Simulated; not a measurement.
An input and the part of its output that reports the observables at the nuclei.

The start is a structure deposited in the COD.

```yaml
crystal:
  lattice:
    - [3.639, 0.0, 0.0]
    - [-1.8195, 3.1514664444, 0.0]
    - [0.0, 0.0, 5.868]
  atoms:
    - { symbol: Sn, position: [0.0, 0.0, 0.0] }
    - { symbol: S, position: [0.3333333333, 0.6666666667, 0.25] }
    - { symbol: S, position: [0.6666666667, 0.3333333333, 0.75] }
kpoints:
  mp_grid: { grid: [9, 9, 5] }
scf:
  occupations: { method: fermi_dirac, width: 0.02 }
hamiltonian:
  xc: pbe
  pseudopotentials: { kind: paw }
output:
  forces: true
  stress: true
  populations: true
  efg:
    quadrupole_moments_barn: { Sn: -0.132, S: -0.0694 }
    contact_densities: true
relax:
  f_tol: 0.02
  max_steps: 60
```

The quadrupole moment typed for Sn is that of the 23.9 keV Mössbauer state of ¹¹⁹Sn; the ground state has I = 1/2 and no quadrupole moment.

```sh
dft run input.yaml --threads 1 --pin off --max-ram 3072MiB --backend cpu --events-out ev --progress --plain --runs-dir out
```

The run relaxes the ions first, and the block belongs to the relaxed positions.

Of the output, the block on the nuclei alone is shown; the set-up, the SCF iterations, energies, forces and stress are cut. One atom of each set with nearly equal values is shown.

```
--- PAW observables at the nuclei: V_zz in 10²¹ V/m², potentials from the cell's mean, atoms counted from 1 ---
  atom   1  Sn V_zz =    +0.585408   η = 0.0000   by run symmetry: allowed   C_q = -1.8685 MHz
            electrostatic potential = -8169.815640 V   contact ρ = 1236309.363642 e/Å³
  atom   2  S  V_zz =    -3.856676   η = 0.0000   by run symmetry: allowed   C_q = +6.4718 MHz
            electrostatic potential = -1634.338245 V   contact ρ = 19771.915527 e/Å³
```

The relaxation (3 steps) took 10 s of wall time (10 s of CPU time) and 0.41 GiB at its peak, on 1 thread of Arm Neoverse V1 (aarch64; 8 cores open to the job, memory cap 3.0 GiB, no GPU), a shared host with a load of 0.1 a core.

Without spin–orbit coupling (the program notes it for Sn) the gradients can shift by some per cent, and by up to a factor of two, as the program warns.
